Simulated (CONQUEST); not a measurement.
GaP under changes of volume

One of the cells (20.236 Å³/atom); the others are scaled copies at fixed shape and fractional positions:

```
Ga P
1.0
     3.84172    0.00000    0.00000
     0.00000    6.33293    0.00000
     0.00000    0.00000    6.65405
Ga P
4 4
Direct
  0.00000 0.00005 0.66667
  0.50000 0.00005 0.16667
  0.00000 0.50005 0.33333
  0.50000 0.50005 0.83333
  0.00000 0.37395 0.66667
  0.50000 0.37395 0.16667
  0.00000 0.87395 0.33333
  0.50000 0.87395 0.83333
```

Measurements of this composition are mostly on another form, of space group No. 216.

- Program: CONQUEST 1.3
- Functional: PBE
- Potentials or basis: PseudoDojo NC PBE, DZ, grid of 36 × 60 × 64 points
- k mesh: 7 × 4 × 4
- Occupations: fermi-dirac, width 0.05 eV
- Spin: no spin polarisation

| volume (Å³/atom) | energy over the lowest point (meV/atom) | pressure (GPa) | gap on the mesh (eV) | largest force (eV/Å) |
| --- | --- | --- | --- | --- |
| 19.022 | 79.35 | 11.5 | 1.96 | 0.060 |
| 19.427 | 53.26 | 9.2 | 1.87 | 0.052 |
| 19.831 | 32.81 | 7.0 | 1.79 | 0.044 |
| 20.236 | ? | ? | ? | ? |
| 20.641 | 7.49 | 3.1 | 1.64 | 0.021 |
| 21.046 | 1.92 | 1.4 | 1.51 | 0.011 |
| 21.450 | 0.00 | 0.1 | 1.34 | 0.005 |

Question: What does the run at 20.236 Å³/atom give?

Answer: Energy over the lowest point 17.64 meV/atom; pressure 5.0 GPa; gap on the mesh 1.72 eV; largest force 0.036 eV/Å.

Worked out: A Birch-Murnaghan fit of order 3 (a polynomial in V^(-2/3)) to the other rows has its minimum at 21.43 Å³/atom with B0 = V·E''(V) = 78 GPa and B' = 3.8 at fixed shape and positions, which overstates the stiffness. It gives 17.79 meV/atom at 20.236 Å³/atom, against the run's 17.64, and -dE/dV = 5.0 GPa, against 5.0. A parabola through the other rows of the gap, of slope -4.93 eV per unit of ln V there, gives 1.72 eV, against the run's 1.72.

Energies are extrapolated to zero smearing.

Caveats: the atomic basis is small; an odd mesh through Γ misses points on the zone boundary, where band edges often lie; the basis of atomic orbitals isn't converged, which shifts pressures, moduli and gaps. Spin-orbit coupling on Ga is left out.

Time and hardware: 7 timed runs behind this (PBE equation of state) took 57 to 69 s of wall time each (median 60 s), on one thread of Intel Xeon Platinum 8375C (Ice Lake). Launch command: `Conquest`. The hosts were shared with other jobs, which can slow a run.
